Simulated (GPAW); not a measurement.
# Cu2O (Cuprite) (Pn-3m) in GPAW: further runs, part 2 of 2

GPAW 26.7.0.

## (3) Equation of state, TASK

The input, run.py:

```python
from ase.eos import EquationOfState
from ase.io import Trajectory, read
from ase.units import GPa
from gpaw import GPAW, PW

atoms = read('Cu2O.xyz')

traj = Trajectory('eos.traj', 'w')
volumes, energies = [], []
for x in [0.94, 0.96, 0.98, 1.0, 1.02, 1.04, 1.06]:
    a = atoms.copy()
    a.set_cell(atoms.cell * x**(1 / 3), scale_atoms=True)
    calc = GPAW(mode=PW(800),
                xc='MGGA_X_TASK+LDA_C_PW',
                kpts={'size': (5, 5, 5), 'gamma': True},
                occupations={'name': 'fermi-dirac', 'width': 0.05},
                nbands=51,
                convergence={'density': 1e-05, 'energy': 1e-05},
                maxiter=150,
                txt=f'eos-{x:.2f}.txt')
    a.calc = calc
    energies.append(a.get_potential_energy(force_consistent=True))
    volumes.append(a.get_volume())
    p = -a.get_stress()[:3].mean() / GPa
    calc.write(f'eos-{x:.2f}.gpw')
    traj.write(a)
    print(f'{x:.2f} {volumes[-1]:10.4f} A^3 {energies[-1]:14.6f} eV {p:9.3f} GPa', flush=True)

v0, e0, B = EquationOfState(volumes, energies, eos='birchmurnaghan').fit()
print(f'V0 = {v0:.4f} A^3, E0 = {e0:.6f} eV, B0 = {B / GPa:.2f} GPa')
```

The input, Cu2O.xyz:

```xyz
6
Lattice="4.2600000000 0.0000000000 0.0000000000 0.0000000000 4.2600000000 0.0000000000 0.0000000000 0.0000000000 4.2600000000" Properties=species:S:1:pos:R:3 pbc="T T T"
Cu     3.1950000000      1.0650000000      3.1950000000
Cu     3.1950000000      3.1950000000      1.0650000000
Cu     1.0650000000      3.1950000000      3.1950000000
Cu     1.0650000000      1.0650000000      1.0650000000
O      2.1300000000      2.1300000000      2.1300000000
O      0.0000000000      0.0000000000      0.0000000000
```

Potentials or basis: GPAW PAW data sets (gpaw-data 1.2.1), pw.

Launch:

```sh
$ OMP_NUM_THREADS=1 python run.py
```

Output:

```text
__  _  _
 | _ |_)|_||  |
 |__||  | ||/\| - 26.7.0

Input parameters:
  mode=PW(ecut=800.0),
  convergence={'density': 1e-05, 'energy': 1e-05},
  kpts=MonkhorstPack(size=(5, 5, 5), gamma=True),
  maxiter=150,
  nbands=51,
  occupations=Occupations(name='fermi-dirac', width=0.05),
  xc=XC(name='MGGA_X_TASK+LDA_C_PW')

Diagonalizing LCAO Hamiltonian
Converting LCAO to pw mode
    .---------.
   /|         |
  / | Cu      |
 *  |         |
 |  |  O CuCu |
 |  .---------.
 | /Cu       /
 |/         /
 O---------*

Atoms  # Å, Bohr magnetons
|   | symbol |        x |        y |        z |    initial magnetic moments |
|---|--------|----------|----------|----------|-----------------------------|
| 0 |     Cu | 3.129778 | 1.043259 | 3.129778 | ( 0.0000,  0.0000,  0.0000) |
| 1 |     Cu | 3.129778 | 3.129778 | 1.043259 | ( 0.0000,  0.0000,  0.0000) |
| 2 |     Cu | 1.043259 | 3.129778 | 3.129778 | ( 0.0000,  0.0000,  0.0000) |
| 3 |     Cu | 1.043259 | 1.043259 | 1.043259 | ( 0.0000,  0.0000,  0.0000) |
| 4 |      O | 2.086518 | 2.086518 | 2.086518 | ( 0.0000,  0.0000,  0.0000) |
| 5 |      O | 0.000000 | 0.000000 | 0.000000 | ( 0.0000,  0.0000,  0.0000) |

Unit cell  # Å
| periodic |        x |        y |        z |  lengths |    angles |
|----------|----------|----------|----------|----------|-----------|
|      yes | 4.173037 | 0.000000 | 0.000000 | 4.173037 | 90.000000 |
|      yes | 0.000000 | 4.173037 | 0.000000 | 4.173037 | 90.000000 |
|      yes | 0.000000 | 0.000000 | 4.173037 | 4.173037 | 90.000000 |

Number of symmetries: 24
Symmetry operations  # r_c * U_cc + t_c -> r_c
|    | kind |            matrix            |
|----|------|------------------------------|
[... 157 lines left out ...]
|iter:   1| |  -17.480177 | +0.52 |       |
|iter:   2| |   17.584092 | -0.38 | -1.00 |
|iter:   3| |   18.756407 | -1.52 | -1.23 |
|iter:   4| |   19.562935 | -1.42 | -1.37 |
|iter:   5| |   19.527691 | -1.99 | -1.64 |
|iter:   6| |   19.392277 | -2.18 | -1.72 |
|iter:   7| |   19.349933 | -2.39 | -1.95 |
|iter:   8| |   19.356203 | -3.88 | -2.30 |
|iter:   9| |   19.358590 | -4.10 | -2.51 |
|iter:  10| |   19.358435 | -5.29 | -3.02 |
|iter:  11| |   19.358559c| -5.10 | -3.16 |
|iter:  12| |   19.358549c| -6.14 | -4.05 |
|iter:  13| |   19.358550c| -7.12 | -4.16 |
|iter:  14| |   19.358550c| -7.68c| -4.96 |
|iter:  15| |   19.358550c| -7.55c| -5.12c|

Converged in 15 steps
Energy contributions relative to reference atoms: (reference = -184167.511967)

Energy contributions:
  Kinetic:         120.477151
  Coulomb:        -114.964157
  Zero:              0.805708
  External:          0.000000
  Xc:               13.039850
  Entropy:          -0.000001
  Spinorbit:         0.000000
  ----------------------------
  Free energy:      19.358550
  Extrapolated:     19.358550

dipole moment: (-11.703875, -11.703875, -11.703875)  # |e|*Ang

Fermi level: 6.581
Eigenvalues  # (at kpt = [0.000, 0.000, 0.000])
| band index |      eig [eV] | occ [0-2] |
|------------|---------------|-----------|
|          0 |       -16.778 |     2.000 |
|        ... |               |           |
|         20 |         3.989 |     2.000 |
|         21 |         3.989 |     2.000 |
|         22 |         4.122 |     2.000 |
|         23 |         4.122 |     2.000 |
|         24 |         4.122 |     2.000 |
|         25 |         6.002 |     2.000 |
[... 8 lines left out ...]
|         34 |        16.711 |     0.000 |
|         35 |        16.711 |     0.000 |
|        ... |               |           |
|         50 |        32.746 |     0.000 |

Gap: 1.085 eV
Transition (v -> c):
  (s=0, k=0, n=27, [0.00, 0.00, 0.00]) -> (s=0, k=0, n=28, [0.00, 0.00, 0.00])
No difference between direct/indirect transitions

Stress tensor  # eV/Ang^3
|         x |         y |         z |
|-----------|-----------|-----------|
| -0.110320 |  0.000000 |  0.000000 |
|  0.000000 | -0.110320 | -0.000000 |
|  0.000000 | -0.000000 | -0.110320 |

# Writing to eos-0.94.gpw (mode='')
```

stdout:

```text
0.94    72.6702 A^3      19.358550 eV    17.675 GPa
0.96    74.2164 A^3      19.197674 eV    14.077 GPa
0.98    75.7626 A^3      19.069984 eV    10.854 GPa
1.00    77.3088 A^3      18.971616 eV     7.972 GPa
1.02    78.8550 A^3      18.899943 eV     5.386 GPa
1.04    80.4011 A^3      18.853105 eV     3.040 GPa
1.06    81.9473 A^3      18.826913 eV     0.957 GPa
<dir> UserWarning: The minimum volume of your fit is not in your volumes.  You may not have a minimum in your dataset!
  warnings.warn(
V0 = 83.2433 A^3, E0 = 18.820552 eV, B0 = 99.79 GPa
```

Results:

```yaml
Equilibrium_volume: "13.87 Å³/atom (rough: see the caveat)"
Bulk_modulus: 100 GPa (rough)
```

Energy against volume, from the lowest point:
| volume (Å³/atom) | energy (meV/atom) |
| --- | --- |
| 12.112 | 88.61 |
| 12.369 | 61.79 |
| 12.627 | 40.51 |
| 12.885 | 24.12 |
| 13.142 | 12.17 |
| 13.400 | 4.37 |
| 13.658 | 0.00 |

Caveat: with these Cu and Au data sets, volumes or pressures lay over 1.5 % or 2 GPa off other programs in two to four cells of ten; the minimum lies near or beyond the end of the volumes run; the PAW data sets were made with another functional, which shifts forces and pressure a little; the run has no spin polarisation.

## (4) Equation of state, PW91

Changes to run.py since step 3:

```diff
@@ -3,5 +3,7 @@
 from ase.units import GPa
-from gpaw import GPAW, PW
+from gpaw import GPAW, PW, setup_paths
 
-atoms = read('Cu2O.xyz')
+setup_paths.insert(0, '.')
+
+atoms = read('Cu2O.cif')
 
@@ -13,3 +15,3 @@
     calc = GPAW(mode=PW(800),
-                xc='MGGA_X_TASK+LDA_C_PW',
+                xc='GGA_X_PW91+GGA_C_PW91',
                 kpts={'size': (5, 5, 5), 'gamma': True},
```

The input, Cu2O.cif:

```cif
data_Cu2O
_cell_length_a 4.26000000
_cell_length_b 4.26000000
_cell_length_c 4.26000000
_cell_angle_alpha 90.00000000
_cell_angle_beta 90.00000000
_cell_angle_gamma 90.00000000
_space_group_name_H-M_alt 'Pn-3m'
_space_group_name_Hall 'P 4n 2 3 -1n'
_space_group_IT_number 224
loop_
_space_group_symop_operation_xyz
'x,y,z'
'-y+1/2,x+1/2,z+1/2'
'-x,-y,z'
'y+1/2,-x+1/2,z+1/2'
'x,-y,-z'
'-y+1/2,-x+1/2,-z+1/2'
'-x,y,-z'
'y+1/2,x+1/2,-z+1/2'
'z,x,y'
'z+1/2,-y+1/2,x+1/2'
'z,-x,-y'
'z+1/2,y+1/2,-x+1/2'
'-z,x,-y'
'-z+1/2,-y+1/2,-x+1/2'
'-z,-x,y'
'-z+1/2,y+1/2,x+1/2'
'y,z,x'
'x+1/2,z+1/2,-y+1/2'
'-y,z,-x'
'-x+1/2,z+1/2,y+1/2'
'-y,-z,x'
'-x+1/2,-z+1/2,-y+1/2'
'y,-z,-x'
'x+1/2,-z+1/2,y+1/2'
'-x+1/2,-y+1/2,-z+1/2'
'y,-x,-z'
'x+1/2,y+1/2,-z+1/2'
'-y,x,-z'
'-x+1/2,y+1/2,z+1/2'
'y,x,z'
'x+1/2,-y+1/2,z+1/2'
'-y,-x,z'
'-z+1/2,-x+1/2,-y+1/2'
'-z,y,-x'
'-z+1/2,x+1/2,y+1/2'
'-z,-y,x'
'z+1/2,-x+1/2,y+1/2'
'z,y,x'
'z+1/2,x+1/2,-y+1/2'
'z,-y,-x'
'-y+1/2,-z+1/2,-x+1/2'
'-x,-z,y'
'y+1/2,-z+1/2,x+1/2'
'x,-z,-y'
'y+1/2,z+1/2,-x+1/2'
'x,z,y'
'-y+1/2,z+1/2,x+1/2'
'-x,z,-y'
loop_
_atom_site_label
_atom_site_type_symbol
_atom_site_symmetry_multiplicity
_atom_site_Wyckoff_symbol
_atom_site_fract_x
_atom_site_fract_y
_atom_site_fract_z
_atom_site_occupancy
Cu1 Cu 4 b 0.7500000000 0.2500000000 0.7500000000 1
O1 O 2 a 0.5000000000 0.5000000000 0.5000000000 1
```

Potentials or basis: PAW data sets generated in the run's folder for this functional, pw.

Launch:

```sh
$ gpaw-setup -f GGA_X_PW91+GGA_C_PW91 Cu O
$ OMP_NUM_THREADS=1 python run.py
```

Results (log left out):

* Equilibrium volume: 13.45 Å³/atom
* Bulk modulus: 113 GPa
* Pressure derivative of the bulk modulus: 4.6

Energy against volume, from the lowest point:
| volume (Å³/atom) | energy (meV/atom) |
| --- | --- |
| 12.112 | 57.37 |
| 12.369 | 35.97 |
| 12.627 | 20.09 |
| 12.885 | 9.10 |
| 13.142 | 2.55 |
| 13.400 | 0.00 |
| 13.658 | 0.97 |

Caveat: with these Cu and Au data sets, volumes or pressures lay over 1.5 % or 2 GPa off other programs in two to four cells of ten; the run has no spin polarisation.

## (5) The reference run

An earlier run on the cell as given: functional PBE; potentials or basis GPAW PAW data sets (gpaw-data 1.2.1); cutoff 800 eV; basis pw; k mesh 6 × 6 × 6; occupations fermi-dirac, width 0.05 eV; no spin polarisation.

* Pressure: 5.4 GPa
* Band gap on the k mesh: 0.54 eV, direct

## (6) Against experiment

Step 4. Against the measured bulk modulus of Cu2O, 112 GPa (quoted in “Phonons, Nature of Bonding and Their Relation to Anomalous Thermal Expansion Behavior of M2O (M=Au, Ag, Cu)”, 2013, arxiv:1311.4701), the calculated 113 GPa is off by +0.9 %. The fit is for a static lattice scaled at fixed shape and fixed fractional positions.
